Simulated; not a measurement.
**MgF2: the effect of exact exchange**

Crystal: MgF2.

```
Mg F
1.0
     3.24485    0.00000    0.00000
     0.00000    1.41536    3.49563
     0.00000   -1.41536    3.49563
Mg F
1 2
Direct
  0.50000 0.98712 0.98712
  0.50000 0.70012 0.70012
  0.00000 0.43776 0.43776
```

The cell comes from a database or a generator and needn't be the stable form of this composition.

Alike in all runs:

* Program: an electronic-structure code
* Task: single point
* Functional: HSE06 form with a typed share of exact exchange
* Potentials or basis: built-in PAW
* Cutoff: 420 eV (not typed: the program's choice for these potentials)
* k mesh: 4 × 5 × 5
* Occupations: fermi-dirac, width 0.05 eV
* Spin: no spin polarisation

| exact exchange | gap on the mesh (eV) | pressure (GPa) | largest force (eV/Å) |
| --- | --- | --- | --- |
| 0.15 | 7.04 | -2.2 | 0.03 |
| 0.2 | 7.51 | -3.0 | 0.04 |
| 0.25 | ? | ? | ? |
| 0.3 | 8.45 | -4.5 | 0.06 |

Task: What does the run with exact exchange 0.25 give?

Result: gap on the mesh 7.98 eV; pressure -3.8 GPa; largest force 0.05 eV/Å.

Worked out: A straight line through the other rows of the gap on the mesh, of slope 9.4 eV per unit of exact exchange, gives 7.98 eV, against the run's 7.98. A straight line through the other rows of the pressure, of slope -15.3 GPa per unit of exact exchange, gives -3.7 GPa, against the run's -3.8. A straight line through the other rows of the largest force, of slope 0.2 eV/Å per unit of exact exchange, gives 0.05 eV/Å, against the run's 0.05.

Caveats: all runs use coarse meshes; odd divisions of the mesh miss points on the zone boundary, where band edges often lie, so the gap on the mesh can be too wide; the PAW data sets come from PBE, with cores solved anew for the run's functional, which leaves a small shift of forces and pressure; the thresholds are loose for stress.

A k mesh can miss the band edges.

Run times: 4 timed runs behind this (inputs of 3 atoms) needed 7.2 to 8.7 s of wall time each, on 2 threads of Intel Xeon 6975P-C (Granite Rapids). Launch command: `dft run input.yaml --threads 2 --pin off --max-ram 5632MiB --backend cpu --events-out ev --progress --plain --runs-dir out`. The hosts were shared with other jobs. The program was a development build.
